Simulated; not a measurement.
The system is MoN2.

```xyz
6
Lattice="5.3647 -1.8690 0.0000 5.3647 1.8690 0.0000 -1.5858 0.0000 3.8732" Properties=species:S:1:pos:R:3 pbc="T T T"
Mo    6.1302    0.0000    1.1923
Mo    3.0134    0.0000    2.6809
N     4.9368    0.0000    3.2725
N     4.2068    0.0000    0.6007
N     8.0594    0.0000    2.1556
N     1.0842    0.0000    1.7177
```

The cell comes from a database or a generator and needn't be the stable form of this composition.

Base run:

- Program: an electronic-structure code
- Functional: PBE
- Potentials or basis: built-in PAW
- Cutoff: 420 eV
- Density cutoff: 1680 eV
- k mesh: 8 × 8 × 7
- Occupations: fermi-dirac, width 0.05 eV
- Spin: no spin polarisation

Its results: band gap on the k mesh none (metal or under the smearing width); pressure -4.0 GPa; largest force 0.419 eV/Å.

The run is repeated on the same cell with these changes: functional from PBE to PBEsol. What comes out?

Band gap on the k mesh none (metal or under the smearing width); pressure -9.6 GPa; largest force 0.551 eV/Å.

PBEsol binds more tightly than PBE, so the same cell stands under less pressure.

Caveats: the PAW data sets come from PBE, with cores solved anew for the run's functional, which leaves a small shift of forces and pressure (some runs).

Not every run made on this cell is shown here.

Cost: of two timed runs behind this (inputs of 6 atoms), the shorter took 16 s of wall time and the longer 38 s, on 2 threads of Arm Neoverse V1 or Intel Xeon Platinum 8375C (Ice Lake). Among them: PBE band structure, 16 s. The hosts were shared, so the times are rough. The program was a development build.
